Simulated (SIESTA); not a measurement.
The system is CuF2.

```
CELL_PARAMETERS angstrom
3.32000 0.00000 0.00000
0.00000 4.54000 0.00000
-2.78687 0.00000 4.55893
ATOMIC_POSITIONS crystal
Cu 0.00000 0.50000 0.50000
Cu 0.00000 0.00000 0.00000
F 0.25600 0.20000 0.80000
F 0.74400 0.70000 0.70000
F 0.74400 0.80000 0.20000
F 0.25600 0.30000 0.30000
```

- Program: SIESTA 5.4.2
- Task: single point
- Functional: PBEsol
- Potentials or basis: PseudoDojo 0.4 standard (PBEsol files)
- Basis: DZP (energy shift 0.003 Ry; two zetas on semicore shells)
- Grid cutoff: 800 Ry
- Energy shift: 0.003 Ry
- k mesh: 9 × 6 × 6
- Occupations: fermi-dirac, width 0.05 eV
- Spin: no spin polarisation

On this cell: pressure 0.6 GPa; largest force 0.243 eV/Å; band gap on the k mesh none (metal or under the smearing width).

The same run follows on a disturbed copy (atoms moved at random, drawn with an rms of 0.05 Å):

```xyz
6
Lattice="3.3200 0.0000 0.0000 0.0000 4.5400 0.0000 -2.7869 0.0000 4.5589" Properties=species:S:1:pos:R:3 pbc="T T T"
Cu   -1.3651    2.3258    2.2947
Cu   -0.0076   -0.0789   -0.0154
F    -1.4021    0.9114    3.6719
F     0.5406    3.2101    3.2108
F     1.9365    3.6402    0.9941
F    -0.0013    1.3251    1.4166
```

Question: What changes?

Answer: The energy (extrapolated to zero smearing) moves by +24.3 meV/atom; pressure 2.1 GPa; largest force 1.862 eV/Å; band gap on the k mesh none (metal or under the smearing width).

Forces on the atoms (eV/Å):
```
Cu  -0.027 -1.156  0.594
Cu   0.176  1.541  1.030
F    0.159  0.211 -0.231
F   -0.254 -0.553 -0.485
F   -0.289  0.179 -0.482
F    0.235 -0.221 -0.428
```

Stress tensor (GPa, compression positive):
```
 0.83  0.20 -1.93
 0.20  2.59  0.34
-1.93  0.34  2.90
```

Caveats: short orbitals over semicore shells can move pressures by several GPa; the basis of atomic orbitals isn't converged, which shifts pressures, moduli and gaps; the run has no spin polarisation; semilocal functionals often make such compounds metallic where correlation or magnetic order opens a gap, which also shifts bond lengths.

Of two timed runs behind this (PBEsol single point; inputs of 6 atoms), the shorter took 59 s of wall time and the longer 71 s, on one thread of Arm Neoverse V1. Launch command of the longer: `siesta CuF2.fdf > CuF2.out 2>&1`. The hosts were shared with other jobs, which can slow a run.
